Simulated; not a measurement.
## Tl$_{3}$AsS$_{3}$: reading a single point

```
CELL_PARAMETERS angstrom
5.94580 0.00000 0.00000
-1.62591 5.71917 0.00000
-1.62591 -2.15257 5.29862
ATOMIC_POSITIONS crystal
Tl 0.99570 0.99570 0.60880
Tl 0.60880 0.99570 0.99570
Tl 0.99570 0.60880 0.99570
As 0.44580 0.44580 0.44580
S 0.43100 0.43100 0.06700
S 0.06700 0.43100 0.43100
S 0.43100 0.06700 0.43100
```

The numbers come from plane-wave PAW DFT: PBE, no spin polarisation, 420 eV, 5×5×5 Γ-centred k points, gaussian occupations (width 0.0851 eV). Nothing was relaxed.

**Charges.** Bader charges in e: Tl +0.52, As +0.79, S -0.79. In the mean As gives up most and S takes most.
**Band edges.** Within 0.7 eV of the edges, the states project mainly on S p (67 %) and Tl s (13 %) below the gap and on Tl p (65 %) and S p (17 %) above it.
**Electronic structure.** The gap is 0.84 eV, indirect (the least direct gap found is 0.91 eV). A semilocal functional usually gives too small a gap.
**Forces.** The largest is on As4: 1.11 eV/Å, components (0.43, 0.57, 0.85). It makes 115° with the line to a nearest neighbour, S5 at 2.21 Å.
**Stress.** The pressure is 4.1 GPa (compression positive), so with the atoms held at these fractions the cell would first expand; the forces are large, so a full relaxation may end otherwise. The principal stresses 3.2, 4.5, 4.5 GPa differ, so its shape would change too.
**Formation energy.** -0.28 eV an atom against the elements' usual phases (free molecules for gases, crystals otherwise, with no correction for O₂ or N₂), so it is bound against them; other compounds may still compete. Relaxing would lower it.

Origin: a database entry at a rescaled volume. Caveats: no spin-orbit coupling, which can shift this gap by tenths of an eV; the mesh misses a band edge that the path finds.

Timing: the run behind this (7 atoms in its input) took 77 s of wall time on one thread (processor not recorded). The program was a development build.
